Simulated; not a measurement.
**Sr₄Li₂Si₄N₈O — 14N nuclear quadrupole resonance**

Cell: a Materials Project structure (computed, not necessarily an observed phase), taken as it stands.

Space group P4/mnc (No. 128); a = 9.3741, c = 5.6088 Å.

| site | Wyckoff | site symmetry | x | y | z |
| --- | --- | --- | --- | --- | --- |
| Li | 4e | 4.. | 0.0000 | 0.0000 | 0.1826 |
| Sr | 8h | m.. | 0.9449 | 0.7347 | 0.5000 |
| Si | 8h | m.. | 0.6204 | 0.7309 | 0.5000 |
| N21 | 8h | m.. | 0.4371 | 0.7045 | 0.5000 |
| N29 | 8g | ..2 | 0.6742 | 0.8258 | 0.2500 |
| O | 2b | 4/m.. | 0.0000 | 0.0000 | 0.5000 |

One atom of each set is listed.

The numbers come from a DFT calculation (r2SCAN, plane waves and PAW, scalar-relativistic, 500 eV cutoff, Γ-centred 3×3×5 k-points, Fermi–Dirac smearing 0.02 eV).

14N: I = 1, Q = 20.44 mb (year-2017 value). Static lattice, zero field.

Q: Predict the zero-field 14N lines of each site.

A: For I = 1 the lines are ν± = (3/4)|C_Q|(1 ± η/3) and ν₀ = |C_Q|η/2.

```tsv
site	atoms	V_zz (10²¹ V/m²)	C_Q (MHz)	η	line frequencies (MHz)
N21	8	2.58	1.28	0.05	0.0337, 0.941, 0.974
N29	8	2.58	1.28	0.50	0.318, 0.799, 1.12
```

At N29 V_zz points along the line of its two bonds (within 3°).

Cost: the run behind this (38 atoms in its input) took 2.5 min (wall time) on one thread of Arm Neoverse V2. Command: `dft run input.yaml --threads 1 --pin off --max-ram 2560MiB --backend cpu --events-out ev --progress --plain --runs-dir out`. The host was shared, and the program was a development build.
